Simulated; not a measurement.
## Structure relaxation of AsSe

Level of theory: DFT PBE, scalar-relativistic, plane waves, PAW. Cutoff 420 eV, Γ-centred k mesh, Gaussian smearing, no spin polarisation in the final step.

The start is a database structure of AsSe, space group P2_1/c (No. 14).

```yaml
crystal:
  lattice:
    - [6.91857, 0.00000, 0.00000]
    - [0.00000, 14.38513, 0.00000]
    - [-4.03641, 0.00000, 9.41631]
  atoms:
    - { symbol: As, position: [0.35727, 0.00998, 0.11920] }
    - { symbol: As, position: [0.64273, 0.50998, 0.38080] }
    - { symbol: As, position: [0.64273, 0.99002, 0.88080] }
    - { symbol: As, position: [0.35727, 0.49002, 0.61920] }
    - { symbol: As, position: [0.54197, 0.85744, 0.42493] }
    - { symbol: As, position: [0.45803, 0.35744, 0.07507] }
    - { symbol: As, position: [0.45803, 0.14256, 0.57507] }
    - { symbol: As, position: [0.54197, 0.64256, 0.92493] }
    - { symbol: As, position: [0.13792, 0.87372, 0.32477] }
    - { symbol: As, position: [0.86208, 0.37372, 0.17523] }
    - { symbol: As, position: [0.86208, 0.12628, 0.67523] }
    - { symbol: As, position: [0.13792, 0.62628, 0.82477] }
    - { symbol: As, position: [0.31781, 0.83655, 0.04360] }
    - { symbol: As, position: [0.68219, 0.33655, 0.45640] }
    - { symbol: As, position: [0.68219, 0.16345, 0.95640] }
    - { symbol: As, position: [0.31781, 0.66345, 0.54360] }
    - { symbol: Se, position: [0.64169, 0.99913, 0.34639] }
    - { symbol: Se, position: [0.35831, 0.49913, 0.15361] }
    - { symbol: Se, position: [0.35831, 0.00087, 0.65361] }
    - { symbol: Se, position: [0.64169, 0.50087, 0.84639] }
    - { symbol: Se, position: [0.09500, 0.02298, 0.21495] }
    - { symbol: Se, position: [0.90500, 0.52298, 0.28505] }
    - { symbol: Se, position: [0.90500, 0.97702, 0.78505] }
    - { symbol: Se, position: [0.09500, 0.47702, 0.71495] }
    - { symbol: Se, position: [0.58417, 0.76563, 0.24400] }
    - { symbol: Se, position: [0.41583, 0.26563, 0.25600] }
    - { symbol: Se, position: [0.41583, 0.23437, 0.75600] }
    - { symbol: Se, position: [0.58417, 0.73437, 0.74400] }
    - { symbol: Se, position: [0.03791, 0.78891, 0.10781] }
    - { symbol: Se, position: [0.96209, 0.28891, 0.39219] }
    - { symbol: Se, position: [0.96209, 0.21109, 0.89219] }
    - { symbol: Se, position: [0.03791, 0.71109, 0.60781] }
```

Steps on the 4×2×4 mesh (32 atoms). 3 of 8 steps are shown, and the free energy counts from the last. Trial steps that were taken back and renewals of the plane-wave basis can be among the rows.

| step | ΔF (meV/atom) | V (Å³/atom) | P (GPa) | largest force component (eV/Å) |
| --- | --- | --- | --- | --- |
| 1 | 5.9 | 29.29 | 1.54 | 0.279 |
| 2 | 0.6 | 31.55 | -0.15 | 0.045 |
| 8 | 0.0 | 31.99 | 0.01 | 0.002 |

A final relaxation ran on a 4×2×4 mesh. The relaxed crystal, P2_1/c (No. 14):

```
As Se
1.0
     7.15733    0.00000    0.00000
     0.00000   14.86584    0.00000
    -4.32971    0.00000    9.62063
As Se
16 16
Direct
  0.35237 0.00701 0.12469
  0.64763 0.50701 0.37531
  0.64763 0.99299 0.87531
  0.35237 0.49299 0.62469
  0.53473 0.85861 0.42775
  0.46527 0.35861 0.07225
  0.46527 0.14139 0.57225
  0.53473 0.64139 0.92775
  0.13659 0.87299 0.32191
  0.86341 0.37299 0.17809
  0.86341 0.12701 0.67809
  0.13659 0.62701 0.82191
  0.31865 0.83722 0.05108
  0.68135 0.33722 0.44892
  0.68135 0.16278 0.94892
  0.31865 0.66278 0.55108
  0.62981 0.99741 0.35174
  0.37019 0.49741 0.14826
  0.37019 0.00259 0.64826
  0.62981 0.50259 0.85174
  0.09231 0.01838 0.21300
  0.90769 0.51838 0.28700
  0.90769 0.98162 0.78700
  0.09231 0.48162 0.71300
  0.58146 0.77004 0.25171
  0.41854 0.27004 0.24829
  0.41854 0.22996 0.74829
  0.58146 0.72996 0.75171
  0.04308 0.79018 0.10899
  0.95692 0.29018 0.39101
  0.95692 0.20982 0.89101
  0.04308 0.70982 0.60899
```

For AsSe, the volume per atom is 32.0 Å³ and the density is 4.0 g/cm³. The energy over the elements is -0.102 eV/atom and the gap on the 4×2×4 mesh is 1.44 eV.

Energies over the elements count from the elements' standard structures at the same level, with no empirical corrections.

The final run used a 4×2×4 mesh on its 32-atom cell and 0.02 eV smearing. Weakly bound directions are ill-defined at this level, which has no dispersion term.

Symmetry constrained the relaxation, so the result can be a saddle point.

Cost: 3 runs of about 110 core-minutes in all, on Arm Neoverse V2 (shared hosts).